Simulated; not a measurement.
Crystal: CrB4.

```
Cr B
1.0
    -1.43585    2.37410    2.74280
     1.43585   -2.37410    2.74280
     1.43585    2.37410   -2.74280
Cr B
1 4
Cartesian
  0.0000 0.0000 0.0000
  0.0000 0.9178 1.8876
  1.4359 1.4563 0.8552
  0.0000 0.9178 3.5980
  1.4359 1.4563 -0.8552
```

A run of the program on this cell left the log below. Logs are shortened: lines on timing, memory, paths and dates and some standing lists are left out, and cuts for length are marked.

```text
Warning: RAYON_NUM_THREADS=2 ignored (pool sized by the plan → 2); use --threads N
Cr: projections on atomic orbitals take those of the free atom [Ne] 3s2 3p6 3d5 4s1, of charge +0.00 (hamiltonian.pseudopotentials.projection_atoms); the dataset's partial waves leave at most 7.0e-7 of an orbital's norm unspanned inside its sphere
B: projections on atomic orbitals take those of the free atom [He] 2s2 2p1, of charge +0.00 (hamiltonian.pseudopotentials.projection_atoms); the dataset's partial waves leave at most 3.0e-9 of an orbital's norm unspanned inside its sphere
Engine: dft, aarch64-unknown-linux-gnu
Pseudopotentials: kind: paw
Pseudopotential: Cr, paw, valence charge 14, recommended cutoff 420 eV (normal), Cr.paw
Pseudopotential: B, paw, valence charge 3, recommended cutoff 420 eV (normal), B.paw
Functional definition: PBEsol
  exchange = pbesol_x
  correlation = pbesol_c
Crystal: 5 atoms, lattice volume = 37.399 Å³
Basis set: ecut = 420 eV, 747 PW (Γ), exchange–correlation on 54×54×54 points (8 copies of the dense FFT grid, shifted against one another)
Bands: 18, of which v1, the nominal top of the filled ones, is band 13 counted from 1 (12 counted from 0)
Symmetry: 8 space group operations
Space group: Immm (ITA 71), of the structure as read, at distance tolerance 3.3e-5 Å
k-points: 95 of 512
Non-local potential: Cr, projectors of the file, l = 0: 3, l = 1: 2, l = 2: 3, l = 3: 1
Non-local potential: B, projectors of the file, l = 0: 2, l = 1: 2, l = 2: 1
PAW form: soft (Blöchl's): semilocal exchange-correlation on the pseudo side does not see the compensation charge
PAW frozen core: Cr, regenerated for the run's functional, and the local potential with it (the file was generated under x = pbe(κ = 0.804, μ = 0.2195149727645171), c = pbe(β = 0.06672455060314922))
PAW frozen core: B, regenerated for the run's functional, and the local potential with it (the file was generated under x = pbe(κ = 0.804, μ = 0.2195149727645171), c = pbe(β = 0.06672455060314922))
PAW one-centre angular grid: Cr, 590 points (default); XC on 64 Gauss nodes
PAW one-centre angular grid: B, 110 points (default); XC on 64 Gauss nodes
Initial density: superposition of atomic densities (chi_scale 0.1, normalization cell, long waves of neutral atoms under a Hubbard term (reshape's long-wave potential 0.00 eV rms, cloud 2.23 Å wide))
Initial wavefunctions: pseudopotential atomic-orbital guess
Functional: x = pbesol(κ = 0.804, μ = 0.12345679012345678), c = pbesol(β = 0.046)
SCF iter   1: F=—  HF=-3960.198762 eV  |F-HF|=—  |Δ(HF+E_count)|=         —  Δρ=2.62e-1  dr2=3.12e1  ethr=3.10e-3  ⟨swp⟩=5.9  Hψ=7895  notcnv=0
preconditioner: auto → Kerker (q_TF=auto, 2.568 Å⁻¹)  [metal: Δε(μ)=0.090 eV  Ē_g=10.024 eV  σ=0.050 eV  W_gap=0.40  n_scr=14 (ndim 8)  ℏωp=25.8 eV  f_vac=0.000  D(μ)=0.56/eV (n_scr^D=0)]
SCF iter   2: F=—  HF=-3957.218040 eV  |F-HF|=—  |Δ(HF+E_count)|=    2.98e0  Δρ=2.09e-1  dr2=1.63e1  ethr=3.10e-3  ⟨swp⟩=4.0  Hψ=5458  notcnv=0  defer=36
[... 16 lines left out ...]
E sigma→0 (E₀):  -3955.518730 eV
Entropy (-TS):   -0.002729 eV (-0.546 meV/atom)
Fermi energy:    13.303885 eV
--- Per-component energies (eV) ---
  E_band       = -145.939577
  E_kinetic    = 541.801481
  E_local      = -1800.427250  (includes V_loc(G=0)·N_el)
  E_nonlocal   = 125.938209
  E_hartree    = 786.176235
  E_xc         = -269.325385
  E_vxc        = -333.695766  (∫ρ·V_xc dr)
  E_hubbard    = 5.850048  (on-site DFT+U / exact-exchange correction)
  E_vhub       = -1.440999  (the Hubbard potential's part of the band-sum identity)
  E_paw        = -1469.501765  (= ΣΔE_a)
  E_vpaw       = -250.467905  (= ΣTr[D̂ρ^β])
  E_aug_tail   = 0.000357  (compensation charges beyond the density's cutoff)
  E_ewald      = -1876.248138
  E_core_change = 0.218843  (= ΣΔE_core)
  E_smearing   = -0.002729  (= −TS)
  E_closure    = -0.000000  (closes the sum)
  Σ components = -3955.520095   (vs F -3955.520095, Δ=0.00e0)
--- Forces (eV/Å), atoms counted from 1 ---
  atom   1  Cr    -0.00000000    -0.00000000    -0.00000000
  atom   2  B      0.00000000     0.35711597    -0.10586914
  atom   3  B     -0.00000000    -0.35711597     0.10586914
  atom   4  B     -0.00000000     0.35711597     0.10586914
  atom   5  B      0.00000000    -0.35711597    -0.10586914
  max |Σ_I F_I| component: 5.55e-17 eV/Å
--- Stress (GPa, compression-positive) ---
       -9.844753       0.000000       0.000000
        0.000000      -4.765877      -0.000000
        0.000000      -0.000000      -1.597285
  P = ⅓ Tr σ = -5.4026 GPa (-54.026 kbar)
--- Band table (eV; the first three rows and the last of 95) ---
  k-point 0: bands = ["-57.6096", "-29.2054", "-29.0986", "-29.0625", "-0.9826", "5.6490", "7.6416", "8.4381", "8.6754", "9.2079", "10.7495", "11.1080", "12.3954", "17.0815", "17.2548", "17.5930", "18.1086", "18.4580"]
  k-point 1: bands = ["-57.6074", "-29.2314", "-29.0959", "-29.0607", "-0.6591", "5.5720", "7.0571", "8.8744", "8.8894", "9.7074", "10.2439", "10.7891", "12.0513", "16.0795", "16.9959", "17.0282", "17.3911", "18.8772"]
  k-point 2: bands = ["-57.6016", "-29.2941", "-29.0893", "-29.0561", "0.2757", "5.5383", "6.2745", "9.0528", "9.1537", "9.6031", "9.9538", "9.9921", "11.8325", "14.9203", "15.8458", "16.8550", "17.4315", "18.9943"]
  k-point 94: bands = ["-57.6083", "-29.2087", "-29.1072", "-29.0763", "2.4321", "2.8974", "4.1742", "5.4134", "11.2380", "11.8662", "12.1605", "12.8373", "13.1031", "13.5531", "13.7601", "16.4892", "16.5034", "21.7399"]
Occupation matrices written to <dir>
```

Question: What input gives this log?

Answer: Single point with PBEsol+U, no spin polarisation. The files as run (others can give the same):

input.yaml
```yaml
crystal:
  lattice:
    - [-1.43585, 2.3741, 2.7428]
    - [1.43585, -2.3741, 2.7428]
    - [1.43585, 2.3741, -2.7428]
  atoms:
    - { symbol: Cr, position: [0.0, 0.0, 0.0] }
    - { symbol: B, position: [0.5374, 0.3441, 0.1933] }
    - { symbol: B, position: [0.4626, 0.6559, 0.8067] }
    - { symbol: B, position: [0.8492, 0.6559, 0.1933] }
    - { symbol: B, position: [0.1508, 0.3441, 0.8067] }
hamiltonian:
  xc: pbesol
  pseudopotentials: { kind: paw }
  hubbard: { sites: [{ species: Cr, l: d, u_eff: 5.0 }] }
kpoints:
  mp_grid: { grid: [8, 8, 8] }
scf:
  occupations: { method: fermi_dirac, width: 0.05 }
output:
  forces: true
  stress: true
  eigenvalues: true
```

Potentials or basis: built-in PAW.
Run with:
```sh
$ dft run input.yaml --threads 2 --pin off --max-ram 5632MiB --backend cpu --events-out ev --progress --plain --runs-dir out
```

Caveat: U without spin polarisation on a metal has little footing; the PAW data sets come from PBE, with cores solved anew for the run's functional, which leaves a small shift of forces and pressure; the U is typed as a test and isn't derived for this compound.

Time and hardware: the PBEsol+U single point behind this (5 atoms in its input) took 4.5 s on 2 threads of Arm Neoverse V1, with a peak memory of 0.37 GiB. The host was shared, so the time is rough. The program was a development build.
